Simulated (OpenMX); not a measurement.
# TaRu (Cmmm) in OpenMX: a series of runs, part 2 of 2

OpenMX 3.8.5. Earlier steps stand in the parts before.

## (3) Single point, PBE

This run uses another cell than the first one, of 17.41 Å³/atom, 1.038 times its volume.

TaRu.dat reads:

```
System.CurrrentDirectory             ./
System.Name                          TaRu
DATA.PATH                            ./DFT_DATA13
level.of.stdout                      1
level.of.fileout                     0
Species.Number                       2
<Definition.of.Atomic.Species
  Ta  Ta7.0-s3p2d2f1         Ta_PBE13
  Ru  Ru7.0-s3p2d2           Ru_PBE13
Definition.of.Atomic.Species>

Atoms.Number                         2
Atoms.SpeciesAndCoordinates.Unit     FRAC
<Atoms.SpeciesAndCoordinates
    1  Ta    0.5000000000    0.5000000000    0.5000000000   6.500  6.500
    2  Ru    0.0000000000    0.0000000000    0.0000000000   7.000  7.000
Atoms.SpeciesAndCoordinates>

Atoms.UnitVectors.Unit               Ang
<Atoms.UnitVectors
     1.6971052997   -2.4024611439    0.0000000000
     1.6971052997    2.4024611439    0.0000000000
     0.0000000000    0.0000000000    4.2705859259
Atoms.UnitVectors>

scf.XcType                           GGA-PBE
scf.SpinPolarization                 off
scf.ElectronicTemperature            580.226
scf.energycutoff                     400.0
scf.maxIter                          100
scf.EigenvalueSolver                 band
scf.Kgrid                            7 7 5
scf.Mixing.Type                      rmm-diisk
scf.Init.Mixing.Weight               0.05
scf.Min.Mixing.Weight                0.001
scf.Max.Mixing.Weight                0.3
scf.Mixing.History                   25
scf.Mixing.StartPulay                8
scf.criterion                        1.0e-8
scf.stress.tensor                    on
MD.Type                              nomd
```

Potentials or basis: OpenMX 2013 PBE set, Ta7.0-s3p2d2f1, Ru7.0-s3p2d2, grid cutoff 400 Ry.

The run is started by

```bash
openmx TaRu.dat -nt 1 > TaRu.std
```

TaRu.out:

```text
Required cutoff energy (Ryd) for 3D-grids = 400.0000
      Used cutoff energy (Ryd) for 3D-grids = 368.2371, 368.2371, 378.8499
  Num. of grids of a-, b-, and c-axes = 32, 32, 50

  Num.Grid1.    32
  Num.Grid2.    32
  Num.Grid3.    50

  Cell_Volume =    235.006096850275 (Bohr^3)
  GridVol     =      0.004589962829 (Bohr^3)
  Cell vectors (bohr) of the grid cell (gtv)
    gtv_a =  0.100220749694, -0.141874789381,  0.000000000000
    gtv_b =  0.100220749694,  0.141874789381,  0.000000000000
    gtv_c =  0.000000000000,  0.000000000000,  0.161404744213
    |gtv_a| =  0.173702776405
    |gtv_b| =  0.173702776405
    |gtv_c| =  0.161404744213

***********************************************************

***********************************************************
                  SCF history at MD= 1
***********************************************************

   SCF=   1  NormRD=  1.000000000000  Uele= -27.957572092054
   SCF=   2  NormRD=  1.419627209249  Uele= -28.077862428376
   SCF=   3  NormRD=  1.334038526229  Uele= -28.104494311873
   SCF=   4  NormRD=  0.832857423979  Uele= -28.322981926383
   SCF=   5  NormRD=  0.620481478016  Uele= -28.502529681056
   SCF=   6  NormRD=  0.388688157768  Uele= -28.693168186432
   SCF=   7  NormRD=  0.370686630477  Uele= -28.753715419700
   SCF=   8  NormRD=  0.398096830696  Uele= -28.860646915627
   SCF=   9  NormRD=  0.271166555028  Uele= -28.863117265054
   SCF=  10  NormRD=  0.058454350821  Uele= -28.906428634690
   SCF=  11  NormRD=  0.006759919169  Uele= -28.899959367899
   SCF=  12  NormRD=  0.003532791590  Uele= -28.899272986347
   SCF=  13  NormRD=  0.000106485723  Uele= -28.899424875523
   SCF=  14  NormRD=  0.000012920290  Uele= -28.899427500765
   SCF=  15  NormRD=  0.000004505245  Uele= -28.899425584239
   SCF=  16  NormRD=  0.000001124056  Uele= -28.899426012718
   SCF=  17  NormRD=  0.000000146187  Uele= -28.899426084525
   SCF=  18  NormRD=  0.000000015833  Uele= -28.899426092688

***********************************************************
        Total energy (Hartree) at MD = 1
[... 169 lines left out ...]
  dxz         0    0.383165434  0.383165434   0.766330867   0.000000000
  dyz         0    0.289507791  0.289507791   0.579015581   0.000000000
   sum over m      1.662543670  1.662543670   3.325087341   0.000000000
  d3z^2-r^2   1   -0.013594505 -0.013594505  -0.027189011   0.000000000
  dx^2-y^2    1   -0.020167132 -0.020167132  -0.040334263   0.000000000
  dxy         1   -0.014720306 -0.014720306  -0.029440612   0.000000000
  dxz         1   -0.013389008 -0.013389008  -0.026778015   0.000000000
  dyz         1   -0.023870768 -0.023870768  -0.047741536   0.000000000
   sum over m     -0.085741719 -0.085741719  -0.171483438   0.000000000
   sum over m+mul  1.576801951  1.576801951   3.153603903   0.000000000
  f5z^2-3r^2  0    0.029572181  0.029572181   0.059144362   0.000000000
  f5xz^2-xr^2 0    0.014753053  0.014753053   0.029506107   0.000000000
  f5yz^2-yr^2 0    0.018287197  0.018287197   0.036574395   0.000000000
  fzx^2-zy^2  0    0.016342138  0.016342138   0.032684277   0.000000000
  fxyz        0    0.030751754  0.030751754   0.061503508   0.000000000
  fx^3-3*xy^2 0    0.011728027  0.011728027   0.023456054   0.000000000
  f3yx^2-y^3  0    0.028356589  0.028356589   0.056713177   0.000000000
   sum over m      0.149790940  0.149790940   0.299581880   0.000000000
   sum over m+mul  0.149790940  0.149790940   0.299581880   0.000000000

    2   Ru          Up spin      Down spin     Sum           Diff
            multiple
  s           0    0.286555134  0.286555134   0.573110267   0.000000000
   sum over m      0.286555134  0.286555134   0.573110267   0.000000000
  s           1    0.001674710  0.001674710   0.003349420   0.000000000
   sum over m      0.001674710  0.001674710   0.003349420   0.000000000
  s           2    0.000160093  0.000160093   0.000320186   0.000000000
   sum over m      0.000160093  0.000160093   0.000320186   0.000000000
   sum over m+mul  0.288389937  0.288389937   0.576779873   0.000000000
  px          0    0.994841495  0.994841495   1.989682990   0.000000000
  py          0    0.997156275  0.997156275   1.994312551   0.000000000
  pz          0    0.994122592  0.994122592   1.988245185   0.000000000
   sum over m      2.986120363  2.986120363   5.972240726   0.000000000
  px          1    0.097520634  0.097520634   0.195041269   0.000000000
  py          1    0.120171255  0.120171255   0.240342510   0.000000000
  pz          1    0.107338760  0.107338760   0.214677520   0.000000000
   sum over m      0.325030649  0.325030649   0.650061298   0.000000000
   sum over m+mul  3.311151012  3.311151012   6.622302024   0.000000000
  d3z^2-r^2   0    0.657868435  0.657868435   1.315736870   0.000000000
  dx^2-y^2    0    0.729076234  0.729076234   1.458152468   0.000000000
  dxy         0    0.661995550  0.661995550   1.323991100   0.000000000
  dxz         0    0.766955595  0.766955595   1.533911191   0.000000000
  dyz         0    0.668424067  0.668424067   1.336848133   0.000000000
   sum over m      3.484319881  3.484319881   6.968639762   0.000000000
  d3z^2-r^2   1   -0.006354479 -0.006354479  -0.012708958   0.000000000
  dx^2-y^2    1   -0.007072436 -0.007072436  -0.014144873   0.000000000
  dxy         1   -0.011278271 -0.011278271  -0.022556541   0.000000000
  dxz         1   -0.001858829 -0.001858829  -0.003717659   0.000000000
  dyz         1   -0.009225331 -0.009225331  -0.018450661   0.000000000
   sum over m     -0.035789346 -0.035789346  -0.071578693   0.000000000
   sum over m+mul  3.448530535  3.448530535   6.897061070   0.000000000

***********************************************************
       xyz-coordinates (Ang) and forces (Hartree/Bohr)
***********************************************************

<coordinates.forces
  2
    1    Ta     1.69711   0.00000   2.13529  -0.000000000132 -0.000000000000 -0.000000000000
    2    Ru     0.00000   0.00000   0.00000   0.000000000131  0.000000000000  0.000000000000
coordinates.forces>

***********************************************************
       Fractional coordinates of the final structure
***********************************************************

     1     Ta     0.50000000000000   0.50000000000000   0.50000000000000
     2     Ru     0.00000000000000   0.00000000000000   0.00000000000000
```

TaRu.std:

```text
*******************************************************
 Welcome to OpenMX   Ver. 3.8.5
 Copyright (C), 2002-2014, T. Ozaki
 OpenMX comes with ABSOLUTELY NO WARRANTY.
 This is free software, and you are welcome to
 redistribute it under the constitution of the GNU-GPL.
*******************************************************
[... 216 lines left out ...]
  Uzs   =       0.000000000000
  Uzo   =       0.000000000000
  Uef   =       0.000000000000
  UvdW  =       0.000000000000
  Utot  =    -139.799563464981

*******************************************************
             MD or geometry opt. at MD = 1
*******************************************************

outputting data on grids to files...

The calculation was normally finished.
```

Hardware: 1 thread of Intel Xeon Platinum 8488C (Sapphire Rapids), shared host.

Results:

- Free energy: -3804.1654 eV
- Pressure: -16.0 GPa
- Band gap on the k mesh: none (metal or under the smearing width)
- Mulliken charges: Ta +0.10; Ru -0.10 e

Caveat: Mulliken charges move with the basis; the basis of atomic orbitals isn't converged, which shifts pressures, moduli and gaps. The run has no spin-orbit coupling, so splittings on Ta are missing.
